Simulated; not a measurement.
# What settings do to one calculation: Ge started at a second open point in diamond Ge, 17 atoms, charge 0

unnamed code (PAW, plane waves), atoms fixed. The base input:

```yaml
crystal:
  lattice:
    - [11.351184, 0.000000, 0.000000]
    - [0.000000, 5.675592, 0.000000]
    - [0.000000, 0.000000, 5.675592]
  atoms:
    - { symbol: Ge, position: [0.999099, 0.008637, 0.003191] }
    - { symbol: Ge, position: [0.502729, 0.994043, 0.995964] }
    - { symbol: Ge, position: [0.121289, 0.246229, 0.250328] }
    - { symbol: Ge, position: [0.631896, 0.247816, 0.262143] }
    - { symbol: Ge, position: [0.252982, 0.493252, 0.000136] }
    - { symbol: Ge, position: [0.750205, 0.507650, 0.996365] }
    - { symbol: Ge, position: [0.371272, 0.749807, 0.260277] }
    - { symbol: Ge, position: [0.872679, 0.742131, 0.263019] }
    - { symbol: Ge, position: [0.255240, 0.993149, 0.495935] }
    - { symbol: Ge, position: [0.749639, 0.993488, 0.498014] }
    - { symbol: Ge, position: [0.373521, 0.245574, 0.756004] }
    - { symbol: Ge, position: [0.875338, 0.250182, 0.742062] }
    - { symbol: Ge, position: [0.004593, 0.496226, 0.500210] }
    - { symbol: Ge, position: [0.500198, 0.493321, 0.504989] }
    - { symbol: Ge, position: [0.125388, 0.745114, 0.744413] }
    - { symbol: Ge, position: [0.622258, 0.754864, 0.757093] }
    - { symbol: Ge, position: [0.620313, 0.872945, 0.237755] }
kpoints:
  mp_grid: { grid: [2, 2, 2], shift: [0.5, 0.5, 0.5] }
hamiltonian:
  xc: pbesol
scf:
  occupations: { method: fermi_dirac, width: 0.01 }
output:
  forces: true
  eigenvalues: true
  stress: true
  populations: true
```

Command:

```sh
dft run in.yaml --threads 7 --pin off --max-ram 13300MiB --runs-dir r --events-out ev --progress --plain
```

It converged in 15 iterations and 7.4 s of wall time on 7 threads of a Neoverse-V2 processor, on a host shared with other runs; peak host memory 1.4 GiB; largest force component 7.84 eV/Å, pressure 9.15 GPa. The cutoff was the default, 420 eV. The base isn't a converged reference: it has few k points, and its atoms are unrelaxed. Each run below changes the keys shown and caps the iterations.

```
run                                          changed     ending  iterations  free energy less the base (meV per atom)  rms change of forces (eV/Å)  change of pressure (GPa)  wall time (s, shared host)
  1  dispersion rvv10, n_extra_bands 1, max_iter 100    refused           –                                         –                            –                         –                           –
  2  max_iter 90, k points a 2×2×1 mesh centred on Γ  converged          12                                     -92.4                        0.253                     -0.10                     2.5 CPU
  3                    n_extra_bands 60, max_iter 80  converged          15                                       0.0                        0.000                      0.00                       7 CPU
  4                     ecutrho_ratio 1, max_iter 60  converged          16                                   -2532.1                        0.892                     59.41                     5.9 CPU
  5    dispersion d3bj, ecutrho_ratio 8, max_iter 60  converged          16                                other zero                        0.008                     -2.08                     6.3 CPU
  6    ecutrho_ratio 6, max_iter 50, total_charge -1  converged          10                                other zero                        0.159                     -0.25                     4.8 CPU
```

«Other zero»: another functional, charge or dispersion term moves the zero of energy, so the difference says nothing of accuracy.

Question: Which changes leave the result alone, and which of the same physical model moves the forces most?

Answer: The forces move by under 0.002 eV/Å in run 3. Run 4 (ecutrho_ratio 1, max_iter 60) moves them most among the runs with the same functional, charge and dispersion term, by 0.892 eV/Å.

Question: Why did some runs give no result?

Answer: - run 1: inconsistent input (hamiltonian.dispersion, hamiltonian.xc): `dispersion: rvv10` has no transferable b for PBE exchange — Sabatini et al. (2013) fitted b=6.3 to rPW86, and the PBE refits of Peng & Perdew (2017) are task-dependent (b=6.6 S22 / b=10.0 layered). …
